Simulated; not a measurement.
# Strain response of SiOs

Computed with an electronic-structure code, DFT r2SCAN, scalar-relativistic, plane waves, PAW. Settings: 500 eV cutoff, 14×14×14 k-mesh, Gaussian smearing of 0.10 eV, no spin polarisation.

Starting point, cell and atoms relaxed:

```xyz
2
Lattice="2.9356 0.0000 0.0000 0.0000 2.9356 0.0000 0.0000 0.0000 2.9356" Properties=species:S:1:pos:R:3 pbc="T T T"
Si    1.4678    1.4678    1.4678
Os    0.0000    0.0000    0.0000
```

Deformation: c alone is stretched, the rest of the cell is held and the atoms relax, all within the symmetry that the strain leaves. Energies are extrapolated to zero smearing. Stress is positive in compression, on the Cartesian axes of the cell above.

Spin–orbit coupling is left out, which can shift energies with elements as heavy as these.

| strain (%) | ΔE (meV/atom) | a (Å) | b (Å) | c (Å) | σxx (GPa) | σyy (GPa) | σzz (GPa) |
| --- | --- | --- | --- | --- | --- | --- | --- |
| -6.0 | 103.8 | 2.936 | 2.936 | 2.760 | 11.89 | 11.89 | 47.55 |
| -4.0 | 43.3 | 2.936 | 2.936 | 2.818 | 7.50 | 7.50 | 29.20 |
| -2.0 | 10.1 | 2.936 | 2.936 | 2.877 | 3.58 | 3.58 | 13.36 |
| +0.0 | 0.0 | 2.936 | 2.936 | 2.936 | 0.00 | 0.00 | 0.00 |
| +2.0 | ? | 2.936 | 2.936 | 2.994 | ? | ? | ? |
| +4.0 | 35.2 | 2.936 | 2.936 | 3.053 | -5.86 | -5.86 | -21.17 |
| +6.0 | ? | 2.936 | 2.936 | 3.112 | ? | ? | ? |

(1) Fill in the row at +2.0 %.

(2) Fill in the row at +6.0 %.

Answers

(1) ΔE 9.3 meV/atom; σxx -3.12 GPa; σyy -3.12 GPa; σzz -11.44 GPa.

(2) ΔE 75.3 meV/atom; σxx -8.37 GPa; σyy -8.37 GPa; σzz -29.42 GPa.

Timing: 7 of the runs behind this (r2SCAN single point; inputs of 2 atoms) took 6.6 to 18 s of wall time each (median 15 s), on one thread (processor not recorded). The program was a development build.
